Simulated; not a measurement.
Level of theory: DFT PBE, scalar-relativistic, plane waves, PAW. All cells share a 420 eV cutoff and Γ-centred k meshes spaced at most about 0.3 Å⁻¹ (about 0.25 or finer for metals, 2π included). No spin polarisation.

Each guess is relaxed in cell and atoms at zero pressure, on a coarse mesh first where it starts far from rest and then on a converged one. The steps can't lower the symmetry of the start, but it can rise. Energies are static (0 K, no zero-point motion).

This guess for Te3As2 isn't its lowest structure:

```
CELL_PARAMETERS angstrom
4.41737 0.00000 0.00000
-2.20869 3.82556 0.00000
0.00000 0.00000 9.79334
ATOMIC_POSITIONS crystal
Te 0.33333 0.66667 0.27613
Te 0.66667 0.33333 0.27613
Te 0.00000 0.00000 0.30122
As 0.00000 0.00000 0.73025
As 0.00000 0.00000 0.47443
```

**Question.** Where does the relaxation end?

**Answer.** P6mm at 33.1 Å³/atom → P6mm at 52.3 Å³/atom. Conventional cell: a = 5.323 Å, c = 10.663 Å. Te on a site of symmetry 3m has 6 Te at 3.07–3.23 Å; around Te on a site of symmetry 6mm lie 6 Te at 3.23 Å; around As on its first site lies 1 As at 2.11 Å; As on its second site has 1 As at 2.11 Å.

```
Te As
1.0
     5.32260    0.00000    0.00000
    -2.66130    4.60950    0.00000
     0.00000    0.00000   10.66339
Te As
3 2
Direct
  0.33333 0.66667 0.27354
  0.66667 0.33333 0.27354
  0.00000 0.00000 0.18075
  0.00000 0.00000 0.76433
  0.00000 0.00000 0.56599
```

**Question.** Compare it with the lowest Te3As2 structure at this level.

**Answer.** It lies 0.58 eV/atom above the lowest of the 4 forms computed, a structure that the Crystallography Open Database (COD) lists. Space group C2/m (No. 12), monoclinic, a = 15.003 Å, b = 4.070 Å, c = 10.146 Å, β = 95.8°. Around Te on its first site lie 2 As at 2.77 Å and 1 As at 2.99 Å; Te on its second site has 1 As at 2.66 Å, 2 As at 2.98 Å and 2 As at 3.28 Å; Te on its third site is surrounded by 3 As at 2.80–2.84 Å; As on its first site has 6 Te at 2.80–2.99 Å; 1 more site not described. That form has 30.8 Å³/atom and a gap of 0.47 eV on its mesh; the guess's end has none. Counting all near atoms (for each partner element, those within 1.25 times its shortest distance or 1.15 times the sum of covalent radii, where it is the nearest in units of that sum or under 1.3; a plus sign parts groups by distance over the sum of covalent radii; a slash parts the counts of unlike sites), the guess's end has Te 6, As 1 and the lowest form has Te 3/5, As 3+2/6. The guess's end holds As–As pairs (shortest 2.11 Å); in the lowest form the shortest As–As distance is 3.85 Å.

No dispersion correction is applied, so the spacing and binding between layers, chains or molecules are poorly described (C2/m, P6mm), and this can change margins and order among such cells. These runs have no spin–orbit coupling, which can matter for Te. Kohn–Sham gaps at this level usually fall short of measured ones. The missing spin–orbit coupling can work the other way here. Some structure types and database cells were kept out of the candidates from the start, so a known form may be missing.
